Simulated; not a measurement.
**MgCu2-type ThMg2**

**What was measured.** A cell as deposited of cubic ThMg2 (space group Fd-3m), temperature not stated, from the Crystallography Open Database (1956), has a = 8.570 Å and 26.23 Å³/atom.

Method: PBE, scalar-relativistic; no spin polarisation; PAW, 420 eV, 6×6×6 k-mesh, Gaussian smearing of 0.05 eV. The datasets are the program's generated set soft_2.

```
Th Mg
1.0
     0.00000    4.27895    4.27895
     4.27895    0.00000    4.27895
     4.27895    4.27895    0.00000
Th Mg
2 4
Direct
  0.75000 0.75000 0.75000
  0.50000 0.50000 0.50000
  0.12500 0.12500 0.12500
  0.62500 0.12500 0.12500
  0.12500 0.62500 0.12500
  0.12500 0.12500 0.62500
```

The start was a prototype's sites filled with these elements; the Crystallography Open Database holds the compound in this structure.

The cell above was scaled in volume, its shape and atoms being fixed by the lattice's symmetry. Energies are counted from the cell above.

Cell and atoms are those of this level's equilibrium.

| V (Å³/atom) | ΔE (meV/atom) | P (GPa) |
| --- | --- | --- |
| 25.07 | 7.0 | 2.2 |
| 25.59 | ? | ? |
| 26.12 | 0.0 | 0.0 |
| 26.64 | 1.6 | -1.0 |
| 27.16 | 6.2 | -1.8 |
| 27.94 | 18.2 | -3.0 |
| 28.73 | 35.5 | -4.0 |

(1) Fill in the withheld row.

(2) What do the points give for the equilibrium volume, the bulk modulus and its pressure derivative (third-order Birch–Murnaghan)?

Answers:

(1) ΔE (meV/atom): 1.7, P (GPa): 1.1.

(2) V0 = 26.11 Å³/atom, B0 = 51 GPa, B0′ = 3.8.

B0·V0 = 50.6 GPa × 26.11 Å³ = 8.25 eV/atom sets the scale: near the minimum ΔE ≈ ½ B0 V0 x², with x = V/V0 − 1, and a pressure of 0.5 GPa squeezes the volume by about 1 %. At the ends of the curve: x = −4.0 % predicts 6.6 meV/atom and the run gives 7.0; x = +10.0 % predicts 41.4 meV/atom and the run gives 35.5. The curve is steeper than the parabola on the compressed side and flatter on the expanded side: the bulk modulus rises with pressure.

**Against experiment.** PBE gives 8.558 Å and 26.12 Å³/atom, −0.4 % in volume (−0.1 % in length) from the database's cell. Agreement this close is partly luck: the calculation is for a static lattice, the crystal has zero-point motion and thermal expansion, roughly 0.9 to 2.3 % in volume at 300 K (room temperature assumed) by Grüneisen's rule, γ·3k_BT/(B0·V0) with γ of 1 to 2.5.

These numbers lack spin–orbit coupling. The run is a metal.

Time and hardware: 7 of the runs behind this (PBE single point; inputs of 6 atoms) needed 2.8 to 25 s of wall time each (median 2.9 s), on 4 threads of Arm Neoverse N1. Launch command: `dft run input.yaml --threads 4 --pin off --max-ram 8192MiB --backend cpu --events-out ev --progress --plain --runs-dir out`. The hosts were shared with other jobs. The program was a development build.
